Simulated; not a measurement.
## An elastic constant from a strain scan in TiAl$_{2}$

Level of theory: DFT PBE, scalar-relativistic, plane waves, PAW. The runs took a 420 eV cutoff, a Γ-centred 12×12×12 mesh and Gaussian smearing (0.15 eV). No spin polarisation. Energies are free energies at this smearing, counted from the undisturbed cell; pressure is positive in compression.

Reference structure (relaxed at this level; it needn't be the usual structure):

```
Ti Al
1.0
     1.96664   -6.07474    0.00000
     1.96664    6.07474    0.00000
     0.00000    0.00000    4.00775
Ti Al
2 4
Direct
  0.65602 0.34398 0.00000
  0.34398 0.65602 0.00000
  0.00000 0.00000 0.00000
  0.82709 0.17291 0.50000
  0.17291 0.82709 0.50000
  0.50000 0.50000 0.50000
```

The cell is strained by ε times the Voigt pattern (0, 0, 1, 0, 0, 0) (xx, yy, zz, yz, xz, xy; engineering shear) with fractional coordinates fixed. The cell holds 6 atoms in V0 = 95.76 Å³. The stress column is τ = (1/V0) dE/dε, got from the stress tensor σ (compression positive) at each point as −det(1 + εP) σ : P(1 + εP)⁻¹, with P the pattern as a tensor.

| ε | ΔE (meV/atom) | τ (GPa) |
| --- | --- | --- |
| -0.0600 | 37.039 | -12.901 |
| -0.0450 | 20.391 | -9.407 |
| -0.0300 | 8.846 | -6.076 |
| -0.0150 | 2.142 | -2.928 |
| 0.0000 | 0.000 | 0.025 |
| 0.0150 | 2.118 | 2.776 |
| 0.0300 | 8.196 | 5.325 |
| 0.0450 | 17.933 | 7.673 |
| 0.0525 | 24.079 | 8.774 |
| 0.0600 | ? | ? |

Question: Which combination of elastic constants does this scan measure, and how large is it?

Answer: For small ε, τ = τ0 + Kε with K = pᵀCp, which for this pattern is C33 in the Cartesian frame shown. The parabola through τ at ε = -0.0150, 0 and 0.0150 has slope K = 190 GPa at zero. The energies per cell, E = NΔE, of the same two points give K = 2[E(ε₊)/ε₊ − E(ε₋)/ε₋]/[(ε₊ − ε₋)V0] = 190 GPa, in agreement. These are clamped-ion values.

Question: Predict the withheld row at ε = 0.0600 from the harmonic law, and compare.

Answer: ΔE = V0(τ0 ε + Kε²/2)/N = 34.245 meV/atom and τ = 11.43 GPa. The calculation gives 31.031 meV/atom and 9.83 GPa: the energy lies 9 % below the harmonic value, as bonds soften when stretched.

Forces appear on the atoms along this scan, and letting them relax would lower the energy and soften the response. In a metal these slopes depend on the k mesh and the smearing.

Cost: 10 runs of about 4.6 core-minutes in all, on AMD EPYC 7R43 (Zen 3) (shared hosts).